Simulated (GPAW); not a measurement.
Crystal: YSb.

```
Sb Y
1.0
     0.00000    3.09500    3.09500
     3.09500    0.00000    3.09500
     3.09500    3.09500    0.00000
Sb Y
1 1
Direct
  0.00000 0.00000 0.00000
  0.50000 0.50000 0.50000
```

| Item | Value |
| --- | --- |
| Program | GPAW 26.7.0 |
| Task | single point |
| Functional | PBE |
| Potentials or basis | GPAW PAW data sets (gpaw-data 1.2.1) |
| Cutoff | 600 eV |
| Basis | pw |
| k mesh | 8 × 8 × 8 |
| Occupations | fermi-dirac, width 0.05 eV |
| Spin | no spin polarisation |

On this cell: pressure 0.2 GPa; largest force zero by symmetry; band gap on the k mesh none (metal or under the smearing width).

The same run follows on a disturbed copy (atoms moved at random, drawn with an rms of 0.05 Å):

```xyz
2
Lattice="0.0000 3.0950 3.0950 3.0950 0.0000 3.0950 3.0950 3.0950 0.0000" Properties=species:S:1:pos:R:3 pbc="T T T"
Sb   -0.0120   -0.0317   -0.0139
Y     3.1094    3.1254    3.1052
```

Task: What changes?

Result: The energy (extrapolated to zero smearing) moves by +6.3 meV/atom; pressure 0.3 GPa; largest force 0.349 eV/Å; band gap on the k mesh none (metal or under the smearing width).

Forces on the atoms (eV/Å):
```
Sb   0.127  0.304  0.117
Y   -0.127 -0.304 -0.117
```

Stress tensor (GPa, compression positive):
```
 0.27 -0.05 -0.02
-0.05  0.50 -0.04
-0.02 -0.04  0.26
```

Of two timed runs behind this (PBE single point; inputs of 2 atoms), the shorter took 23 s of wall time and the longer 3 min, on one thread of Arm Neoverse V1. The hosts were shared, so the times are rough.
